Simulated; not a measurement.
Crystal: MgAu.

```
Au Mg
1.0
     3.25900    0.00000    0.00000
     0.00000    3.25900    0.00000
     0.00000    0.00000    3.25900
Au Mg
1 1
Cartesian
  0.0000 0.0000 0.0000
  1.6295 1.6295 1.6295
```

* Program: an electronic-structure code
* Task: single point
* Functional: PBE
* Potentials or basis: all-electron LAPW, scalar-relativistic
* Cutoff: 206 eV (chosen from the basis error)
* Basis error allowed: 0.001 eV/atom
* k mesh: 8 × 8 × 8
* Occupations: fermi-dirac, width 0.05 eV
* Spin: no spin polarisation

On this cell: pressure 4.1 GPa; largest force zero by symmetry; band gap on the k mesh none (metal or under the smearing width).

The same run follows on a disturbed copy (atoms moved at random, drawn with an rms of 0.05 Å):

```
Au Mg
1.0
     3.25900    0.00000    0.00000
     0.00000    3.25900    0.00000
     0.00000    0.00000    3.25900
Au Mg
1 1
Direct
  0.02195 0.02214 0.99012
  0.49242 0.51560 0.50015
```

What does the disturbed cell give?

The energy (extrapolated to zero smearing) moves by +9.4 meV/atom; pressure 4.5 GPa; largest force 0.363 eV/Å; band gap on the k mesh none (metal or under the smearing width).

Forces in eV/Å, atoms in the order of the input:
```
Au  -0.335 -0.076  0.117
Mg   0.335  0.076 -0.117
```

Stress tensor (GPa, compression positive):
```
 4.33  0.13 -0.21
 0.13  4.59 -0.05
-0.21 -0.05  4.57
```

Timing: of two timed runs behind this (PBE single point; inputs of 2 atoms), the shorter took 9 s of wall time and the longer 1.7 min, on one thread of Arm Neoverse V1. Launch command: `dft run input.yaml --threads 1 --pin off --max-ram 3072MiB --backend cpu --events-out ev --progress --plain --runs-dir out`. The hosts were shared, so the times are rough. The program was a development build.
